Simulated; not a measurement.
# Ni: the effect of functional

The system is Ni.

```
Ni
1.0
     2.44802    0.00000    0.00000
    -1.22401    2.12005    0.00000
     0.00000    0.00000    4.07281
Ni
2
Direct
  0.66667 0.33333 0.75000
  0.33333 0.66667 0.25000
```

This isn't the form of Ni at room conditions, which is fcc.

Alike in all runs:

```yaml
Program: an electronic-structure code
Task: band structure
Potentials_or_basis: all-electron LAPW, scalar-relativistic
Cutoff: 323 eV (chosen from the basis error)
Basis_error_allowed: 0.001 eV/atom
k_mesh: 12 × 12 × 7
Occupations: fermi-dirac, width 0.05 eV
Spin: collinear spin, ferromagnetic start
Starting_moments: "[1.0, 1.0] μB"
```

Task: One run gave: pressure -0.4 GPa; moment 1.48 μB. Which functional did it use?
A. r2SCAN
B. LDA
C. PBEsol

Result: A.

```csv
functional,pressure (GPa),moment (μB)
PBEsol,-3.0,1.30
LDA,-11.0,1.24
r2SCAN,-0.4,1.48
```

Wall times with 2 atoms in the input: LDA band structure, 21 s; PBEsol band structure, 21 s; r2SCAN band structure, 45 s. They ran on 2 threads of Arm Neoverse V2. This isn't a like-for-like benchmark. The hosts were shared, so the times are rough. The program was a development build.
